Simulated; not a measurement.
# SiOs (Pm-3m): r²SCAN against PBEsol

```xyz
2
Lattice="2.9358 0.0000 0.0000 0.0000 2.9358 0.0000 0.0000 0.0000 2.9358" Properties=species:S:1:pos:R:3 pbc="T T T"
Si    1.4679    1.4679    1.4679
Os    0.0000    0.0000    0.0000
```

This cell (12.65 Å³ an atom) was relaxed by PAW under r²SCAN, and each functional gets its own cell relaxed so. Quantity: elastic moduli (Hill averages, relaxed ions; θ_D from sound speeds over directions). The structure is a database entry and needn't be the stable phase.

Runs: (1) r²SCAN, all-electron LAPW, scalar-relativistic; k mesh 14×14×14, strains of ±0.005, Fermi-Dirac smearing of 0.080 eV, basis error target 0.5 meV/atom. (2) PBEsol, all-electron LAPW, scalar-relativistic; k mesh 14×14×14, strains of ±0.005, Fermi-Dirac smearing of 0.100 eV, basis error target 0.5 meV/atom.

Under r²SCAN: B = 316 GPa, G = 144 GPa, C11 = 618 GPa, C44 = 106 GPa, ν = 0.302, θ_D = 447 K.

**Question.** Which way does PBEsol move the volume, and by how much?

**Answer.** a = 2.935 Å, 12.64 Å³ an atom: 0.1 % smaller.

**Question.** What does PBEsol give for these quantities?

**Answer.** 

```csv
quantity,r²SCAN,PBEsol,change
B,316 GPa,309 GPa,-2 %
G,144 GPa,140 GPa,-3 %
C11,618 GPa,600 GPa,-3 %
C44,106 GPa,104 GPa,-2 %
ν,0.302,0.303,under 1 %
θ_D,447 K,441 K,-1 %
```

Known limits: responses of metals move with mesh and smearing; no spin-orbit coupling on heavy atoms; the softest shear constant rests on one k mesh, and a soft shear can herald a distortion on cooling.

Wall-clock times with 2 atoms in the input: PBEsol elastic-constant run, 3.8 min on one thread of Intel Xeon 6975P-C (Granite Rapids); r2SCAN elastic-constant run, 8.3 min on one thread of Intel Xeon Platinum 8259CL (Skylake/Cascade Lake). The times give a sense of scale, and aren't a controlled comparison. The hosts were shared with other jobs. The program was a development build.
